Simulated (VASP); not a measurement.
Runs of VASP 6.6.1 on ZrOs. Symmetry: Pm-3m, No. 221, cubic system. Conventional cell: a = 3.222 Å, b = 3.222 Å, c = 3.222 Å, α = 90.00°, β = 90.00°, γ = 90.00°. Zr (site symmetry m-3m) has 8 Os at 2.79 Å as nearest neighbours. Os (site symmetry m-3m) has 8 Zr at 2.79 Å as nearest neighbours. 

```tsv
level	potentials or basis	spin	U	gap on the mesh (eV)	pressure (GPa)
LDA	VASP PAW LDA potentials, release 64 (Zr_sv, Os)	off	-	none	1.4
r2SCAN	VASP PAW PBE potentials, release 64 (Zr_sv, Os)	off	-	none	12.0
RPBE+U	VASP PAW PBE potentials, release 64 (Zr_sv, Os)	off	Zr d U = 1.0 eV	none	19.4
r2SCAN	VASP PAW PBE potentials, release 64 (Zr_sv, Os)	non-collinear, zero start, SOC	-	-	(a)
```

Alike in all rows: task single point; cell as given; k mesh 6 × 6 × 6; cutoff (eV) 520; smearing fermi-dirac 0.1 eV.

**Question.** Fill in the values left out.

**Answer.** (a) 12.1.

Caveats: the PAW data sets were made with another functional, which shifts forces and pressure a little (some runs); U without spin polarisation on a metal has little footing (some runs); the U is typed as a test and isn't derived for this compound (some runs).

A k mesh can miss the band edges, and rows without SOC leave out spin-orbit coupling on Os, Zr.

A gap of «none» marks a metal or a gap under the smearing width.

Wall time of the runs with 2 atoms in the input: LDA single point, 7.1 s; RPBE+U single point, 8.3 s; r2SCAN single point, 30 s; r2SCAN single point with spin-orbit coupling, 2.3 min. They ran on one MPI rank of Intel Xeon Platinum 8259CL (Skylake/Cascade Lake). Launch command of the longest: `mpirun -np 1 vasp_ncl > vasp.out`. Each time covers all that its run computed. The hosts were shared with other jobs, which can slow a run.
